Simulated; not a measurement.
AlAs: elastic constants with LDA

The system is AlAs.

```xyz
2
Lattice="0.0000 2.8304 2.8304 2.8304 0.0000 2.8304 2.8304 2.8304 0.0000" Properties=species:S:1:pos:R:3 pbc="T T T"
As    4.2456    4.2456    4.2456
Al    0.0000    0.0000    0.0000
```

```yaml
Program: an electronic-structure code
Task: elastic constants
Functional: LDA
Potentials_or_basis: all-electron LAPW, scalar-relativistic
Cutoff: 280 eV (chosen from the basis error)
Basis_error_allowed: 0.001 eV/atom
k_mesh: 6 × 6 × 6
Occupations: fermi-dirac, width 0.05 eV
Spin: no spin polarisation
```

| Item | Value |
| --- | --- |
| Pressure | -1.2 GPa |
| Band gap on the k mesh | 1.34 eV, indirect (least direct gap 1.84 eV) |
| Elastic constants C11, C12, C44 | 108, 51, 53 GPa |
| Voigt bulk modulus | 70 GPa |

Levels at points of the mesh, in eV from the valence-band top:
```tsv
k point	band 15	band 16	band 17	band 18	band 19	band 20
(0.00, 0.00, 0.00)	0.00	0.00	0.00	1.84	4.26	4.26
(0.00, 0.00, -0.50)	-5.59	-0.82	-0.82	2.01	4.65	4.65
(0.00, -0.50, -0.50)	-5.44	-2.17	-2.17	1.34	2.21	10.20
```

Elastic tensor in Voigt notation (GPa, in the Cartesian axes of the cell as first typed):
```
108  51  51   0   0   0
 51 108  51   0   0   0
 51  51 108   0   0   0
  0   0   0  53   0   0
  0   0   0   0  53   0
  0   0   0   0   0  53
```

It took 77 s on 1 thread of Arm Neoverse V2 (shared host), peak memory 0.32 GiB.

A k mesh can miss the band edges. Expect the measured gap to be larger: semilocal functionals such as LDA lack the derivative discontinuity.
